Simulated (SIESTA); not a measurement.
The system is MnNi3.

```
CELL_PARAMETERS angstrom
3.59300 0.00000 0.00000
0.00000 3.59300 0.00000
0.00000 0.00000 3.59300
ATOMIC_POSITIONS crystal
Ni 0.50000 0.50000 0.00000
Ni 0.50000 0.00000 0.50000
Ni 0.00000 0.50000 0.50000
Mn 0.00000 0.00000 0.00000
```

- Program: SIESTA 5.4.2
- Task: single point
- Functional: PBEsol
- Potentials or basis: PseudoDojo 0.4 standard (PBEsol files)
- Basis: DZP (energy shift 0.003 Ry; two zetas on semicore shells)
- Grid cutoff: 800 Ry
- Energy shift: 0.003 Ry
- k mesh: 7 × 7 × 7
- Occupations: fermi-dirac, width 0.05 eV
- Spin: collinear spin, ferromagnetic start
- Starting moments: [1.0, 1.0, 1.0, 4.0] μB

On this cell: pressure -14.3 GPa; largest force zero by symmetry; net moment 4.86 μB per cell; site moments Ni +0.47; Mn +3.46 μB; band gap on the k mesh none (metal or under the smearing width).

The same run follows on a disturbed copy (atoms moved at random, drawn with an rms of 0.05 Å):

```
Ni Mn
1.0
     3.59300    0.00000    0.00000
     0.00000    3.59300    0.00000
     0.00000    0.00000    3.59300
Ni Mn
3 1
Cartesian
  1.8055 1.7985 0.0116
  1.7945 0.0408 1.7695
  -0.0387 1.7986 1.7828
  -0.0044 0.0045 0.0123
```

What does the disturbed cell give?

The energy (extrapolated to zero smearing) moves by +6.0 meV/atom; pressure -14.2 GPa; largest force 0.451 eV/Å; net moment 4.87 μB per cell; site moments Ni +0.47; Mn +3.46 μB; band gap on the k mesh none (metal or under the smearing width).

Forces on the atoms (eV/Å):
```
Ni  -0.257  0.158 -0.224
Ni  -0.135 -0.305  0.304
Ni   0.338  0.155  0.172
Mn   0.049 -0.006 -0.247
```

Stress tensor (GPa, compression positive):
```
-14.17   0.11   0.11
  0.11 -14.14  -0.12
  0.11  -0.12 -14.19
```

Caveats: short orbitals over semicore shells can move pressures by several GPa; the basis of atomic orbitals isn't converged, which shifts pressures, moduli and gaps.

Run times: of two timed runs behind this (PBEsol single point; inputs of 4 atoms), the shorter took 4.5 min of wall time and the longer 4.6 min, on one thread of Intel Xeon Platinum 8175M (Skylake/Cascade Lake). Launch command: `siesta MnNi3.fdf > MnNi3.out 2>&1`. The hosts were shared with other jobs, which can slow a run.
